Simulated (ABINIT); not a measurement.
Wanted: the native input for an ABINIT 10.8.3 (patched build) run.

| Quantity | Value |
| --- | --- |
| Task | single point |
| Functional | PBE |
| Potentials or basis | JTH PAW PBE v2.0 |
| Cutoff | 599 eV |
| k mesh | 3 × 7 × 6 |
| Occupations | fermi-dirac, width 0.05 eV |
| Spin | no spin polarisation |
| Fine-grid cutoff | 1197.3 eV |

Crystal: GeSe.

```
CELL_PARAMETERS angstrom
10.79000 0.00000 0.00000
0.00000 3.82000 0.00000
0.00000 0.00000 4.38000
ATOMIC_POSITIONS crystal
Se 0.14429 0.25738 0.50945
Se 0.64440 0.24965 0.99825
Se 0.34970 0.74077 0.00189
Se 0.84708 0.74619 0.48771
Ge 0.87801 0.25006 0.11325
Ge 0.37794 0.25097 0.39055
Ge 0.61839 0.76046 0.61234
Ge 0.12025 0.75127 0.89092
```

The cell isn't the ideal one: atoms moved at random, drawn with an rms of 0.05 Å.

One way to write it, as run:

run.abi

```
# Pseudopotentials
pp_dirpath "./"
pseudos "Se.GGA_PBE-JTH.xml, Ge.GGA_PBE-JTH.xml"

# Structure
acell 3*1.0
rprim
    20.3901448847     0.0000000000     0.0000000000
     0.0000000000     7.2187537961     0.0000000000
     0.0000000000     0.0000000000     8.2770004259
ntypat 2
znucl 34 32
natom 8
typat 1 1 1 1 2 2 2 2
xcart
     1.5568567300     0.9831839600     2.2313734800
     6.9530760000     0.9536477200     4.3723174800
     3.7732737900     2.8297299400     0.0082957200
     9.1400363600     2.8504534400     2.1361741800
     9.4736739500     0.9552330200     0.4960262400
     4.0779510200     0.9587206800     1.7105958600
     6.6724173100     2.9049610200     2.6820360600
     1.2974435500     2.8698514000     3.9022252200 Angstrom
chkprim 0
chksymtnons 0
tolsym 1.0e-6

# Plane-wave basis
ecut 598.650497 eV
pawecutdg 44.0
pawxcdev 0

# k points
kptopt 1
ngkpt 3 7 6
nshiftk 1
shiftk 0.0 0.0 0.0

# Exchange and correlation
ixc 11

# Bands and occupations
nband 48
occopt 3
tsmear 0.00183747

# SCF cycle
nstep 100
tolvrs 1.0e-9

# Output
iomode 3
prtwf 0
prtden 0
prteig 0
prtebands 0
enunit 1
```

Potentials or basis: JTH PAW PBE v2.0.

Run with:

```bash
$ mpirun --bind-to none -np 4 abinit run.abi > log 2>&1
```

Results of the run:

```yaml
Pressure: 3.5 GPa
Largest_force: 0.569 eV/Å
Band_gap_on_the_k_mesh: 0.67 eV, indirect (least direct gap 0.75 eV)
Valence_electrons_inside_the_program's_atomic_spheres: Se 3.95, 3.94, 3.96; Ge 12.15, 12.13
```

Caveat: an odd mesh through Γ misses points on the zone boundary, where band edges often lie.

Run time: 6.7 min on 4 MPI ranks on Arm Neoverse V1 (shared host), peak memory 1 GiB a rank.
